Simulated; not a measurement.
Level of theory: DFT PBE, scalar-relativistic, plane waves, PAW. All cells share a 420 eV cutoff and Γ-centred k meshes spaced at most about 0.3 Å⁻¹ (2π included). No spin polarisation.

These are static total energies at zero pressure.

**Question.** Order these relaxed structures of KMgF₃ by energy, lowest first, with the energy over the lowest of them.
1.

```cif
data_structure
_symmetry_space_group_name_H-M 'Pm-3m'
_symmetry_Int_Tables_number 221
_cell_length_a 4.0539
_cell_length_b 4.0539
_cell_length_c 4.0539
_cell_angle_alpha 90.000
_cell_angle_beta 90.000
_cell_angle_gamma 90.000
_cell_volume 66.62
loop_
_atom_site_label
_atom_site_type_symbol
_atom_site_symmetry_multiplicity
_atom_site_Wyckoff_symbol
_atom_site_fract_x
_atom_site_fract_y
_atom_site_fract_z
_atom_site_occupancy
K1 K 1 b 0.50000 0.50000 0.50000 1
Mg1 Mg 1 a 0.00000 0.00000 0.00000 1
F1 F 3 d 0.00000 0.50000 0.00000 1
```

2.

```cif
data_structure
_symmetry_space_group_name_H-M 'Cm'
_symmetry_Int_Tables_number 8
_cell_length_a 9.6401
_cell_length_b 3.0589
_cell_length_c 6.7097
_cell_angle_alpha 90.000
_cell_angle_beta 121.186
_cell_angle_gamma 90.000
_cell_volume 169.26
loop_
_atom_site_label
_atom_site_type_symbol
_atom_site_symmetry_multiplicity
_atom_site_Wyckoff_symbol
_atom_site_fract_x
_atom_site_fract_y
_atom_site_fract_z
_atom_site_occupancy
K1 K 2 a 0.71653 0.50000 0.00616 1
Mg1 Mg 2 a 0.14515 0.00000 0.43230 1
F1 F 2 a 0.96331 0.00000 0.12512 1
F2 F 2 a 0.75638 0.00000 0.37353 1
F3 F 2 a 0.12581 0.50000 0.61496 1
```

**Answer.** 1 (0 meV/atom), 2 (196 meV/atom). Forms: cell 1 cubic perovskite type, Pm-3m; cell 2 Cm. Counting F atoms around K and Mg (those within 1.25 times the shortest such distance or 1.15 times the sum of covalent radii): cell 1 has K 12, Mg 6; cell 2 has K 7, Mg 5. Origin: cell 1, reached from a cell as deposited in COD, among other starts; cell 2, invented.

Cells relaxed within their symmetry can be saddle points. Some candidate types were left out of the draw beforehand, so a known form may be missing.
